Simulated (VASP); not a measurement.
A run of VASP 6.6.1 is set up as follows.

The input INCAR:

```
PREC = Accurate
ENCUT = 600
EDIFF = 1E-6
ISMEAR = 1
SIGMA = 0.1
LREAL = False
LASPH = True
NELM = 80
ALGO = Normal
ISIF = 3
LWAVE = False
LCHARG = False
GGA = PE
IBRION = 2
NSW = 90
EDIFFG = -0.01
KPAR = 4
```

Contents of KPOINTS:

```
Automatic mesh
0
Gamma
  8 6 8
```

File POSCAR:

```
Mo2C
1.0
    4.7350000000      0.0000000000      0.0000000000
    0.0000000000      6.0250000000      0.0000000000
    0.0000000000      0.0000000000      5.2100000000
Mo C
8 4
Direct
    0.2450000000      0.1250000000      0.0830000000
    0.2550000000      0.3750000000      0.5830000000
    0.7450000000      0.3750000000      0.9170000000
    0.7550000000      0.1250000000      0.4170000000
    0.7550000000      0.8750000000      0.9170000000
    0.7450000000      0.6250000000      0.4170000000
    0.2550000000      0.6250000000      0.0830000000
    0.2450000000      0.8750000000      0.5830000000
    0.0000000000      0.3750000000      0.2500000000
    0.5000000000      0.1250000000      0.7500000000
    0.0000000000      0.6250000000      0.7500000000
    0.5000000000      0.8750000000      0.2500000000
```

Potentials or basis: VASP PAW PBE potentials, release 64 (Mo_sv, C).

Launch:

```bash
$ cat potpaw_PBE.64/Mo_sv/POTCAR potpaw_PBE.64/C/POTCAR > POTCAR
$ mpirun -np 4 vasp_std > vasp.out
```

Estimate the relaxed volume.

12.52 Å³/atom.

Estimate the space group after relaxing (to 0.05 Å).

Pbcn (No. 60).

Predict the relaxed cell.

a = 4.748 Å, b = 6.060 Å, c = 5.223 Å, α = 90.00°, β = 90.00°, γ = 90.00°.

The path:
```tsv
step	energy change (eV)	largest force (eV/Å)	pressure (GPa)	volume (Å³)
1	0.0000	0.5579	3.31	148.63
2	0.0313	0.3065	-6.99	154.20
3	-0.0617	0.2097	-1.56	151.07
4	-0.0630	0.2324	1.78	149.53
5	-0.0721	0.1083	0.13	150.27
6	-0.0754	0.0518	0.07	150.28
7	-0.0762	0.0245	0.03	150.29
8	-0.0762	0.0249	0.03	150.30
9	-0.0765	0.0141	-0.10	150.35
10	-0.0765	0.0132	-0.11	150.36
11	-0.0766	0.0088	0.18	150.20
12	-0.0766	0.0100	0.07	150.25
13	-0.0767	0.0029	0.01	150.27
```

PBE usually gives volumes a little too large and moduli too small. Zero-point motion and thermal expansion aren't in these numbers.

The PBE cell relaxation behind this (12 atoms in its input) needed 31 min of wall time on 4 MPI ranks of Intel Xeon Platinum 8488C (Sapphire Rapids). The host was shared with other jobs, which can slow a run.
